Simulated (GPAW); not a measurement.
# Ta2H in GPAW: convergence with convergence criteria

Ta2H:

```xyz
3
Lattice="1.7205 -2.3715 0.0000 1.7205 2.3715 0.0000 0.0000 0.0000 4.7586" Properties=species:S:1:pos:R:3 pbc="T T T"
Ta    0.8602   -1.1857    3.4996
Ta    0.8602    1.1857    1.2590
H     0.0000    0.0000    0.0000
```

The cell comes from a database or a generator and needn't be the stable form of this composition.

```yaml
Program: GPAW 26.7.0
Task: convergence study
Functional: PBE
Potentials_or_basis: GPAW PAW data sets (gpaw-data 1.2.1)
Cutoff: 600 eV
Basis: pw
k_mesh: 6 × 6 × 4
Occupations: fermi-dirac, width 0.05 eV
Spin: no spin polarisation
```

These are the settings of the first run; the series varies convergence criteria, with any setting tied to it.

Hardware: 1 thread of Arm Neoverse V1, with other jobs on the host.

```csv
convergence criteria,"energy less the tightest run, at zero smearing (meV/atom)",pressure (GPa),largest force (eV/Å),SCF cycles,CPU time (s),peak memory (GiB)
density=0.001 energy=0.01 eigenstates=0.0001,0.00,2.60,0.026,6,19,0.17
default,0.00,2.66,0.031,8,25,0.17
density=1e-05 energy=1e-05,0.00,2.67,0.032,10,27,0.17
density=1e-05 forces=0.0001,0.00,2.67,0.032,11,29,0.17
density=1e-06 energy=1e-06 eigenstates=1e-10,0.00,2.67,0.032,11,31,0.17
```

Against the tightest run, the energy stays within 1 meV/atom from density=0.001 energy=0.01 eigenstates=0.0001 on; the pressure stays within 0.1 GPa from density=0.001 energy=0.01 eigenstates=0.0001 on; the largest force stays within 0.005 eV/Å from default on. The tightest run that finished is the yardstick and may itself not be fully converged.

Caveat, for the tightest run too: the k mesh is coarse (spacing up to 0.38 Å⁻¹), so the values aren't converged. Spin-orbit coupling is left out, which matters for the levels of Ta.
